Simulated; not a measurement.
# SnO: the effect of functional

The system is SnO.

```
Sn O
1.0
     3.86388    0.00000    0.00000
     0.00000    3.86388    0.00000
     0.00000    0.00000    4.95122
Sn O
2 2
Cartesian
  1.9319 0.0000 3.7858
  0.0000 1.9319 1.1654
  0.0000 0.0000 0.0000
  1.9319 1.9319 0.0000
```

The cell is a database's computed one.

The cell isn't the ideal one: volume scaled by 1.04.

Alike in all runs:

- Program: an electronic-structure code
- Task: single point
- Potentials or basis: all-electron LAPW, scalar-relativistic
- Cutoff: 309 eV (chosen from the basis error)
- Basis error allowed: 0.002 eV/atom
- k mesh: 7 × 7 × 6
- Occupations: fermi-dirac, width 0.05 eV
- Spin: no spin polarisation

| functional | gap on the mesh (eV) | pressure (GPa) | largest force (eV/Å) |
| --- | --- | --- | --- |
| LDA | ? | ? | ? |
| PBEsol | 0.49 | -3.9 | 0.44 |
| r2SCAN | 0.65 | -3.9 | 0.65 |

Q: What does the run with functional LDA give?

A: gap on the mesh 0.58 eV; pressure -6.5 GPa; largest force 0.73 eV/Å.

Caveats: spin-orbit coupling is left out, which moves the levels of the heavy elements; an odd mesh through Γ misses points on the zone boundary, where band edges often lie.

Wall-clock times with 4 atoms in the input: LDA single point, 16 s; PBEsol single point, 18 s; r2SCAN single point, 20 s. They ran on 2 threads of Arm Neoverse V2. The times give a sense of scale, and aren't a controlled comparison. The hosts were shared with other jobs. The program was a development build.
